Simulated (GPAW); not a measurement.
# ScF3 (Pm-3m) in GPAW: convergence with density grid spacing (A)

Aim: find how far density grid spacing (A) must go before the results for ScF3 settle, at PBE. This setting moves, with any that are tied to it; all else stays.

Everything below comes from runs of GPAW 26.7.0. Logs are shortened: lines on timing, memory, paths and dates and some standing lists are left out, and cuts for length are marked. The log counts tension as positive stress, the text compression.

## Step 1: Starting point

Symmetry: Pm-3m, No. 221, cubic system. The conventional cell has a = 4.012 Å, b = 4.012 Å, c = 4.012 Å, α = 90.00°, β = 90.00°, γ = 90.00°. Around Sc (site symmetry m-3m) lie 6 F at 2.01 Å. F (site symmetry 4/mmm) is surrounded by 2 Sc at 2.01 Å.

## Step 2: With density grid spacing (A) 0.24

File run.py:

```python
from ase import Atoms
from ase.dft.bandgap import bandgap
from ase.io import write
from ase.units import GPa
from gpaw import GPAW, PW

atoms = Atoms(['Sc', 'F', 'F', 'F'],
              cell=[[4.01245, 0.0, 0.0],
                    [0.0, 4.01245, 0.0],
                    [0.0, 0.0, 4.01245]],
              scaled_positions=[[0.0, 0.0, 0.0],
                                [0.0, 0.0, 0.5],
                                [0.0, 0.5, 0.0],
                                [0.5, 0.0, 0.0]],
              pbc=True)

calc = GPAW(mode=PW(800),
            h=0.24,
            xc='PBE',
            kpts={'size': (5, 5, 5), 'gamma': True},
            occupations={'name': 'fermi-dirac', 'width': 0.05},
            nbands=30,
            convergence={'density': 1e-05, 'energy': 1e-05},
            maxiter=100,
            txt='gpaw.txt')
atoms.calc = calc
energy = atoms.get_potential_energy()
forces = atoms.get_forces()
stress = atoms.get_stress()
calc.write('gs.gpw')
write('result.traj', atoms)
print(f'Energy: {energy:.6f} eV')
print('Forces (eV/A):')
print(forces.round(4))
print('Stress (GPa):', (stress / GPa).round(3))
print('Fermi level:', round(calc.get_fermi_level(), 4), 'eV')
print(f'Gap: {bandgap(calc)[0]:.4f} eV, direct: {bandgap(calc, direct=True)[0]:.4f} eV')
```

Potentials or basis: GPAW PAW data sets (gpaw-data 1.2.1), pw.

The run is started by

```console
OMP_NUM_THREADS=1 python run.py
```

Wall time 1.3 s (1 thread of Arm Neoverse V2, shared host); peak memory 0.13 GiB.

The program refused the input.

## Step 3: With density grid spacing (A) 0.2

Edit run.py of step 2 so:

```diff
@@ -17,3 +17,3 @@
 calc = GPAW(mode=PW(800),
-            h=0.24,
+            h=0.2,
             xc='PBE',
```

Potentials or basis: GPAW PAW data sets (gpaw-data 1.2.1), pw.

The run is started by

```console
OMP_NUM_THREADS=1 python run.py
```

Run time: 14 s. Hardware: 1 thread of Arm Neoverse V2, shared host; peak memory 0.17 GiB.

What came out:

```yaml
Free_energy: -25.9881 eV
Pressure: 2.7 GPa
Band_gap_on_the_k_mesh: 6.39 eV, indirect (least direct gap 6.86 eV)
```

## Step 4: With density grid spacing (A) 0.17

Edit run.py of step 3 so:

```diff
@@ -17,3 +17,3 @@
 calc = GPAW(mode=PW(800),
-            h=0.2,
+            h=0.17,
             xc='PBE',
```

The run is started by

```console
OMP_NUM_THREADS=1 python run.py
```

It took 15 s on 1 thread of Arm Neoverse V2, shared host; peak memory 0.17 GiB.

Results:

```yaml
Free_energy: -25.9510 eV
Pressure: 2.2 GPa
Band_gap_on_the_k_mesh: 6.39 eV, indirect (least direct gap 6.86 eV)
```

## Step 5: With density grid spacing (A) 0.15

Edit run.py of step 4 so:

```diff
@@ -17,3 +17,3 @@
 calc = GPAW(mode=PW(800),
-            h=0.17,
+            h=0.15,
             xc='PBE',
```

The run is started by

```console
OMP_NUM_THREADS=1 python run.py
```

Wall time 17 s (1 thread of Arm Neoverse V2, shared host); peak memory 0.18 GiB.

Results (log left out):

| Item | Value |
| --- | --- |
| Free energy | -25.9483 eV |
| Pressure | 2.2 GPa |
| Band gap on the k mesh | 6.39 eV, indirect (least direct gap 6.86 eV) |

## Step 6: With density grid spacing (A) 0.13

Edit run.py of step 5 so:

```diff
@@ -17,3 +17,3 @@
 calc = GPAW(mode=PW(800),
-            h=0.15,
+            h=0.13,
             xc='PBE',
```

Potentials or basis: GPAW PAW data sets (gpaw-data 1.2.1), pw.

The run is started by

```console
OMP_NUM_THREADS=1 python run.py
```

It took 19 s on 1 thread of Arm Neoverse V2, shared host; peak memory 0.21 GiB.

Results (log left out):

- Free energy: -25.9473 eV
- Pressure: 2.2 GPa
- Band gap on the k mesh: 6.39 eV, indirect (least direct gap 6.86 eV)

## Step 7: With density grid spacing (A) 0.11

Edit run.py of step 6 so:

```diff
@@ -17,3 +17,3 @@
 calc = GPAW(mode=PW(800),
-            h=0.13,
+            h=0.11,
             xc='PBE',
```

The run is started by

```console
OMP_NUM_THREADS=1 python run.py
```

It took 36 s on 1 thread of Arm Neoverse V2, shared host; peak memory 0.28 GiB.

It converged, with:

```yaml
Free_energy: -25.9467 eV
Pressure: 2.2 GPa
Band_gap_on_the_k_mesh: 6.39 eV, indirect (least direct gap 6.86 eV)
```

## Step 8: With density grid spacing (A) 0.09

Edit run.py of step 7 so:

```diff
@@ -17,3 +17,3 @@
 calc = GPAW(mode=PW(800),
-            h=0.11,
+            h=0.09,
             xc='PBE',
```

Potentials or basis: GPAW PAW data sets (gpaw-data 1.2.1), pw.

The run is started by

```console
OMP_NUM_THREADS=1 python run.py
```

gpaw.txt:

```text
__  _  _
 | _ |_)|_||  |
 |__||  | ||/\| - 26.7.0

Input parameters:
  mode=PW(ecut=800.0),
  convergence={'density': 1e-05, 'energy': 1e-05},
  h=0.09,
  kpts=MonkhorstPack(size=(5, 5, 5), gamma=True),
  maxiter=100,
  nbands=30,
  occupations=Occupations(name='fermi-dirac', width=0.05),
  xc=XC(name='PBE')

Diagonalizing LCAO Hamiltonian
Converting LCAO to pw mode
   .---------.
  /|         |
 * |         |
 | |         |
 | |         |
 F .---------.
 |F         /
 Sc---F----*

Atoms  # Å, Bohr magnetons
|   | symbol |        x |        y |        z |    initial magnetic moments |
|---|--------|----------|----------|----------|-----------------------------|
| 0 |     Sc | 0.000000 | 0.000000 | 0.000000 | ( 0.0000,  0.0000,  0.0000) |
| 1 |      F | 0.000000 | 0.000000 | 2.006225 | ( 0.0000,  0.0000,  0.0000) |
| 2 |      F | 0.000000 | 2.006225 | 0.000000 | ( 0.0000,  0.0000,  0.0000) |
| 3 |      F | 2.006225 | 0.000000 | 0.000000 | ( 0.0000,  0.0000,  0.0000) |

Unit cell  # Å
| periodic |        x |        y |        z |  lengths |    angles |
|----------|----------|----------|----------|----------|-----------|
|      yes | 4.012450 | 0.000000 | 0.000000 | 4.012450 | 90.000000 |
|      yes | 0.000000 | 4.012450 | 0.000000 | 4.012450 | 90.000000 |
|      yes | 0.000000 | 0.000000 | 4.012450 | 4.012450 | 90.000000 |

Number of symmetries: 48
Symmetry operations  # r_c * U_cc + t_c -> r_c
|    | kind |            matrix            |
|----|------|------------------------------|
|  0 |  E   |  1, 0, 0,  0, 1, 0,  0, 0, 1 |
|  1 |  σ   |  1, 0, 0,  0, 1, 0,  0, 0,-1 |
|  2 |  σ   |  1, 0, 0,  0, 0, 1,  0, 1, 0 |
|  3 |  C4  |  1, 0, 0,  0, 0, 1,  0,-1, 0 |
|  4 |  C4  |  1, 0, 0,  0, 0,-1,  0, 1, 0 |
|  5 |  σ   |  1, 0, 0,  0, 0,-1,  0,-1, 0 |
|  6 |  σ   |  1, 0, 0,  0,-1, 0,  0, 0, 1 |
|  7 |  C2  |  1, 0, 0,  0,-1, 0,  0, 0,-1 |
|  8 |  σ   |  0, 1, 0,  1, 0, 0,  0, 0, 1 |
|  9 |  C2  |  0, 1, 0,  1, 0, 0,  0, 0,-1 |
| 10 |  C3  |  0, 1, 0,  0, 0, 1,  1, 0, 0 |
| 11 |  S6  |  0, 1, 0,  0, 0, 1, -1, 0, 0 |
| 12 |  S6  |  0, 1, 0,  0, 0,-1,  1, 0, 0 |
| 13 |  C3  |  0, 1, 0,  0, 0,-1, -1, 0, 0 |
| 14 |  C4  |  0, 1, 0, -1, 0, 0,  0, 0, 1 |
| 15 |  S4  |  0, 1, 0, -1, 0, 0,  0, 0,-1 |
| 16 |  C3  |  0, 0, 1,  1, 0, 0,  0, 1, 0 |
| 17 |  S6  |  0, 0, 1,  1, 0, 0,  0,-1, 0 |
| 18 |  σ   |  0, 0, 1,  0, 1, 0,  1, 0, 0 |
| 19 |  C4  |  0, 0, 1,  0, 1, 0, -1, 0, 0 |
| 20 |  C2  |  0, 0, 1,  0,-1, 0,  1, 0, 0 |
| 21 |  S4  |  0, 0, 1,  0,-1, 0, -1, 0, 0 |
| 22 |  S6  |  0, 0, 1, -1, 0, 0,  0, 1, 0 |
| 23 |  C3  |  0, 0, 1, -1, 0, 0,  0,-1, 0 |
| 24 |  S6  |  0, 0,-1,  1, 0, 0,  0, 1, 0 |
| 25 |  C3  |  0, 0,-1,  1, 0, 0,  0,-1, 0 |
| 26 |  C4  |  0, 0,-1,  0, 1, 0,  1, 0, 0 |
| 27 |  σ   |  0, 0,-1,  0, 1, 0, -1, 0, 0 |
| 28 |  S4  |  0, 0,-1,  0,-1, 0,  1, 0, 0 |
| 29 |  C2  |  0, 0,-1,  0,-1, 0, -1, 0, 0 |
| 30 |  C3  |  0, 0,-1, -1, 0, 0,  0, 1, 0 |
| 31 |  S6  |  0, 0,-1, -1, 0, 0,  0,-1, 0 |
| 32 |  C4  |  0,-1, 0,  1, 0, 0,  0, 0, 1 |
| 33 |  S4  |  0,-1, 0,  1, 0, 0,  0, 0,-1 |
| 34 |  S6  |  0,-1, 0,  0, 0, 1,  1, 0, 0 |
| 35 |  C3  |  0,-1, 0,  0, 0, 1, -1, 0, 0 |
| 36 |  C3  |  0,-1, 0,  0, 0,-1,  1, 0, 0 |
| 37 |  S6  |  0,-1, 0,  0, 0,-1, -1, 0, 0 |
| 38 |  σ   |  0,-1, 0, -1, 0, 0,  0, 0, 1 |
| 39 |  C2  |  0,-1, 0, -1, 0, 0,  0, 0,-1 |
| 40 |  σ   | -1, 0, 0,  0, 1, 0,  0, 0, 1 |
| 41 |  C2  | -1, 0, 0,  0, 1, 0,  0, 0,-1 |
| 42 |  C2  | -1, 0, 0,  0, 0, 1,  0, 1, 0 |
| 43 |  S4  | -1, 0, 0,  0, 0, 1,  0,-1, 0 |
| 44 |  S4  | -1, 0, 0,  0, 0,-1,  0, 1, 0 |
| 45 |  C2  | -1, 0, 0,  0, 0,-1,  0,-1, 0 |
| 46 |  C2  | -1, 0, 0,  0,-1, 0,  0, 0, 1 |
| 47 |  i   | -1, 0, 0,  0,-1, 0,  0, 0,-1 |

BZ-sampling:
  Number of BZ points: 125
  Number of IBZ points: 10

  Monkhorst-Pack size: [5, 5, 5]
  Monkhorst-Pack shift: [0, 0, 0]

K-points  # in reciprocal-cell coordinates
|   |                                coordinates |     weight |
|---|--------------------------------------------|------------|
| 0 | (  0.00000000,   0.00000000,   0.00000000) | 0.00800000 |
| 1 | (  0.20000000,   0.00000000,   0.00000000) | 0.04800000 |
| 2 | (  0.20000000,   0.20000000,   0.00000000) | 0.09600000 |
| 3 | (  0.20000000,   0.20000000,   0.20000000) | 0.06400000 |
| 4 | (  0.40000000,   0.00000000,   0.00000000) | 0.04800000 |
| 5 | (  0.40000000,   0.20000000,   0.00000000) | 0.19200000 |
| 6 | (  0.40000000,   0.20000000,   0.20000000) | 0.19200000 |
| 7 | (  0.40000000,   0.40000000,   0.00000000) | 0.09600000 |
| 8 | (  0.40000000,   0.40000000,   0.20000000) | 0.19200000 |
| 9 | (  0.40000000,   0.40000000,   0.40000000) | 0.06400000 |

Plane wave coefficients: 3333
Cutoff: 800.0 eV

Spin-components: 1 (collinear spins)
Bands:           30
Projectors:      21
Spin-degeneracy: 2
Datatype:        complex128

Parallelization:
  kpt:    1
  domain: 1
  band:   1

Density:
  Valence electrons: 32.0
  Components: 1
  Grid points: [45 45 45]
  Charge: 0.0  # |e|

Potential:
  Grid points: [45 45 45]

species:
  Sc:
    name:    Scandium
    Z:       21.0
    valence: 11
    core:    10
    charge:  0.0  # [|e|]
    compensation charges:
      type: gauss
      rc: 0.39  # [Å]
      lmax: 2
    cutoffs:
      filter: 2.14  # [Å]
      core: 1.08  # [Å]
    projectors
    | kind |    occ | energy [eV] | rcut [Å] |
    |------|--------|-------------|----------|
    |   3s |  2.000 |     -55.031 |    1.228 |
    |   4s |  2.000 |      -4.183 |    1.228 |
    |   3p |  6.000 |     -33.625 |    1.281 |
    |   4p |  0.000 |      -1.467 |    1.281 |
    |   3d |  1.000 |      -3.233 |    1.196 |
    |    d |        |      23.979 |    1.196 |

    Using partial waves for Sc as LCAO basis

  F:
    name:    Fluorine
    Z:       9.0
    valence: 7
    core:    2
    charge:  0.0  # [|e|]
    compensation charges:
      type: gauss
      rc: 0.20  # [Å]
      lmax: 2
    cutoffs:
      filter: 1.14  # [Å]
      core: 0.74  # [Å]
    projectors
    | kind |    occ | energy [eV] | rcut [Å] |
    |------|--------|-------------|----------|
    |   2s |  2.000 |     -29.898 |    0.635 |
    |   2p |  5.000 |     -11.110 |    0.635 |
    |    s |        |      -2.687 |    0.635 |
    |    p |        |      16.102 |    0.635 |
    |    d |        |       0.000 |    0.635 |

    Using partial waves for F as LCAO basis

Reference energy: -28931.125476  # eV

eigensolver:
  PPCG
  Converge bands: occupied
  niter=2

density mixing:
  MSR1-Mixer
  Pratt-step length: 0.05
  Maximum mixing coefficient: 0.75
  Old densities: 10
  SVD Regularization: 0.005
  Good broyden scale: 1.0
  Trust region scale: 1.0
  Backstep threshold: 4.0
  History deletion threshold: 6.0
  Fourier metric: weight=20.0, sigma=0.015

occupation numbers:
  Fermi-Dirac:
    width: 0.0500  # eV

poisson solver:
  ecut: 6400.0  # eV

xc functional:
  name: PBE with 2 nearest neighbor stencil

convergence criteria:
- Maximum integral of absolute [dens]ity change: 1e-05 electrons / valence electron
- Maximum [total energy] change in last 3 cyles: 1e-05 eV / valence electron
- Maximum integral of absolute [eigenst]ate change: 4e-08 eV^2 / valence electron
maximum number of iterations: 100

SCF iterations
|iter     | |      energy | eigst |  dens |
|---------|-|-------------|-------|-------|
|iter:   1| |  -28.172497 | +0.05 |       |
|iter:   2| |  -27.563264 | -1.55 | -1.00 |
|iter:   3| |  -25.931126 | -0.49 | -1.05 |
|iter:   4| |  -25.938223 | -2.22 | -1.57 |
|iter:   5| |  -25.946599 | -2.59 | -1.83 |
|iter:   6| |  -25.946542 | -4.60 | -2.97 |
|iter:   7| |  -25.946575c| -5.44 | -3.35 |
|iter:   8| |  -25.946579c| -6.21 | -3.84 |
|iter:   9| |  -25.946579c| -7.97c| -4.99 |
|iter:  10| |  -25.946579c| -8.46c| -5.46c|

Converged in 10 steps
Energy contributions relative to reference atoms: (reference = -28931.125476)

Energy contributions:
  Kinetic:          30.333864
  Coulomb:         -33.773529
  Zero:              0.330280
  External:          0.000000
  Xc:              -22.837194
  Entropy:          -0.000000
  Spinorbit:         0.000000
  ----------------------------
  Free energy:     -25.946579
  Extrapolated:    -25.946579

dipole moment: (-34.792335, -34.792335, -34.792335)  # |e|*Ang

Fermi level: 0.078
Eigenvalues  # (at kpt = [0.000, 0.000, 0.000])
| band index |      eig [eV] | occ [0-2] |
|------------|---------------|-----------|
|          0 |       -48.218 |     2.000 |
|        ... |               |           |
|          8 |        -3.957 |     2.000 |
|          9 |        -3.957 |     2.000 |
|         10 |        -2.815 |     2.000 |
|         11 |        -2.815 |     2.000 |
|         12 |        -2.815 |     2.000 |
|         13 |        -2.768 |     2.000 |
[... 8 lines left out ...]
|         22 |        13.990 |     0.000 |
|         23 |        13.990 |     0.000 |
|        ... |               |           |
|         29 |        19.727 |     0.000 |

Gap: 6.386 eV
Transition (v -> c):
  (s=0, k=9, n=15, [0.40, 0.40, 0.40]) -> (s=0, k=0, n=16, [0.00, 0.00, 0.00])
Direct/indirect transitions are different
Direct gap: 6.856 eV
Transition at: (s=0, k=0, n=15, [0.00, 0.00, 0.00])

Forces  # eV/Ang
|       x |        y |        z |
|---------|----------|----------|
| 0.00000 | -0.00000 |  0.00000 |  # Sc   0
| 0.00000 | -0.00000 |  0.00000 |  # F    1
| 0.00000 | -0.00000 | -0.00000 |  # F    2
| 0.00000 |  0.00000 |  0.00000 |  # F    3

Stress tensor  # eV/Ang^3
|         x |         y |         z |
|-----------|-----------|-----------|
| -0.013428 |  0.000000 |  0.000000 |
|  0.000000 | -0.013428 |  0.000000 |
|  0.000000 |  0.000000 | -0.013428 |

# Writing to gs.gpw (mode='')
```

stdout:

```text
Energy: -25.946579 eV
Forces (eV/A):
[[ 0. -0.  0.]
 [ 0. -0.  0.]
 [ 0. -0. -0.]
 [ 0.  0.  0.]]
Stress (GPa): [-2.151 -2.151 -2.151  0.     0.     0.   ]
Fermi level: 0.0777 eV
Gap: 6.3860 eV, direct: 6.8563 eV
```

It took 52 s on 1 thread of Arm Neoverse V2, shared host; peak memory 0.34 GiB.

What came out:

```yaml
Free_energy: -25.9466 eV
Pressure: 2.2 GPa
Band_gap_on_the_k_mesh: 6.39 eV, indirect (least direct gap 6.86 eV)
```

## Step 9: Summary

```
density grid spacing (A)  energy less the tightest run, at zero smearing (meV/atom)  pressure (GPa)  SCF cycles  CPU time (s)  peak memory (GiB)
                    0.24                                                    refused               -           -             -                  -
                     0.2                                                     -10.38            2.74          10            14               0.17
                    0.17                                                      -1.10            2.21          10            15               0.17
                    0.15                                                      -0.43            2.16          10            17               0.18
                    0.13                                                      -0.18            2.15          10            19               0.21
                    0.11                                                      -0.04            2.15          10            36               0.28
                    0.09                                                       0.00            2.15          10            52               0.34
```

Against the tightest run, the energy stays within 1 meV/atom from 0.15 on; the pressure stays within 0.1 GPa from 0.17 on. The tightest run that finished is the yardstick and may itself not be fully converged.

Caveats: an odd mesh through Γ misses points on the zone boundary, where band edges often lie.
